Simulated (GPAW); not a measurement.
SiO2:

```xyz
9
Lattice="4.9166 0.0000 0.0000 -2.4583 4.2579 0.0000 0.0000 0.0000 5.4316" Properties=species:S:1:pos:R:3 pbc="T T T"
Si    2.3049    0.0000    3.6211
Si    1.3058    2.2618    0.0000
Si   -1.1524    1.9961    1.8105
O     3.2409    0.6154    2.4561
O     2.7632    2.4989    0.6455
O     1.3708    1.1435    4.2666
O     0.3049    1.7589    1.1650
O     0.7826    3.6424    4.7861
O    -1.0875    3.1144    2.9756
```

The cell comes from a database or a generator and needn't be the stable form of this composition.

| Property | Result |
| --- | --- |
| Program | GPAW 26.7.0 |
| Task | relaxation of cell and atoms |
| Functional | PBE |
| Dispersion | D3 |
| Potentials or basis | GPAW PAW data sets (gpaw-data 1.2.1) |
| Cutoff | 800 eV |
| Basis | pw |
| k mesh | 4 × 4 × 3 |
| Occupations | fermi-dirac, width 0.05 eV |
| Spin | no spin polarisation |

At the start: pressure 7.7 GPa; volume 12.63 Å³/atom.

Q: How do energy, volume and symmetry change on relaxing?

A: Over 9 steps the energy falls by 12.9 meV/atom and the volume is 12.89 Å³/atom (+2.0 %); space group P3_221 (No. 154, to 0.05 Å).

Step by step:
| step | energy change (eV) | largest force (eV/Å) | pressure (GPa) | volume (Å³) |
| --- | --- | --- | --- | --- |
| 1 | 0.0000 | 0.5475 | 7.71 | 113.71 |
| 2 | -0.0377 | 0.4314 | 6.31 | 114.04 |
| 3 | -0.1067 | 0.1078 | 0.90 | 115.40 |
| 4 | -0.1081 | 0.0950 | 0.76 | 115.47 |
| 5 | -0.1154 | 0.0558 | -0.19 | 116.03 |
| 6 | -0.1158 | 0.0308 | -0.13 | 116.06 |
| 7 | -0.1159 | 0.0232 | -0.06 | 116.05 |
| 8 | -0.1160 | 0.0264 | -0.03 | 116.04 |
| 9 | -0.1161 | 0.0158 | -0.02 | 116.03 |

Final structure:
```yaml
crystal:
  lattice:
    - [4.95006, -0.00001, 0.00001]
    - [-2.47504, 4.28687, -0.00001]
    - [0.00001, 0.00000, 5.46799]
  atoms:
    - { symbol: Si, position: [0.46698, 0.00000, 0.66667] }
    - { symbol: Si, position: [0.53303, 0.53303, 0.00000] }
    - { symbol: Si, position: [0.00000, 0.46698, 0.33333] }
    - { symbol: O, position: [0.72722, 0.13720, 0.44718] }
    - { symbol: O, position: [0.86279, 0.59003, 0.11386] }
    - { symbol: O, position: [0.40999, 0.27277, 0.78052] }
    - { symbol: O, position: [0.27277, 0.40999, 0.21948] }
    - { symbol: O, position: [0.59003, 0.86279, 0.88614] }
    - { symbol: O, position: [0.13720, 0.72722, 0.55282] }
```

Caveat: the k mesh is coarse; the real-space grid changes only in steps as the cell moves.

The PBE+D3 cell relaxation behind this (9 atoms in its input) needed 13 min of wall time on one thread of Arm Neoverse V1. The host was shared with other jobs, which can slow a run.
